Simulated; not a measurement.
Crystal: LaGe3Rh.

```
La Rh Ge
1.0
    -2.21609    2.21609    5.05065
     2.21609   -2.21609    5.05065
     2.21609    2.21609   -5.05065
La Rh Ge
1 1 3
Direct
  0.57868 0.57868 0.00000
  0.23888 0.23888 0.00000
  0.00038 0.00038 0.00000
  0.84193 0.34193 0.50000
  0.34193 0.84193 0.50000
```

The cell is a database's computed one.

```yaml
Program: an electronic-structure code
Task: relaxation of cell and atoms
Functional: BLYP
Potentials_or_basis: built-in PAW
Cutoff: "420 eV (not typed: the program's choice for these potentials)"
k_mesh: 9 × 9 × 9
Occupations: fermi-dirac, width 0.05 eV
Spin: no spin polarisation
```

At the start: volume 19.84 Å³/atom.

**Question.** Where does the relaxation end?

**Answer.** It ends after 7 steps and the volume is 21.56 Å³/atom (+8.7 %); space group I4mm (No. 107, to 0.05 Å).

Step by step:
| step | energy change (eV) | largest force (eV/Å) | volume (Å³) |
| --- | --- | --- | --- |
| 1 | 0.0000 | 0.1532 | 99.22 |
| 2 | -0.1751 | 0.1561 | 110.76 |
| 3 | -0.1984 | 0.0395 | 108.18 |
| 4 | -0.1991 | 0.0070 | 107.76 |
| 5 | -0.2013 | 0.0077 | 107.76 |
| 6 | -0.2013 | 0.0041 | 107.82 |
| 7 | -0.2013 | 0.0041 | 107.82 |

Final structure:
```xyz
5
Lattice="-2.2821 2.2821 5.1755 2.2821 -2.2821 5.1755 2.2821 2.2821 -5.1755" Properties=species:S:1:pos:R:3 pbc="T T T"
La    0.0000    0.0000    5.9752
Rh    0.0000    0.0000    2.4870
Ge    0.0000    0.0000    0.0281
Ge    0.0000    2.2821    3.5274
Ge    2.2821    0.0000    3.5274
```

Caveat: the plane-wave basis is chosen anew once the cell has moved, so the energies of steps on either side of that aren't comparable; the PAW data sets come from PBE, with cores solved anew for the run's functional, which leaves a small shift of forces and pressure.

Run time: the BLYP cell relaxation behind this (5 atoms in its input) took 65 s of wall time on 2 threads of Intel Xeon 6975P-C (Granite Rapids), with a peak memory of 0.67 GiB. The command was `dft run input.yaml --threads 2 --pin off --max-ram 5632MiB --backend cpu --events-out ev --progress --plain --runs-dir out`. The host was shared, so the time is rough. The program was a development build.
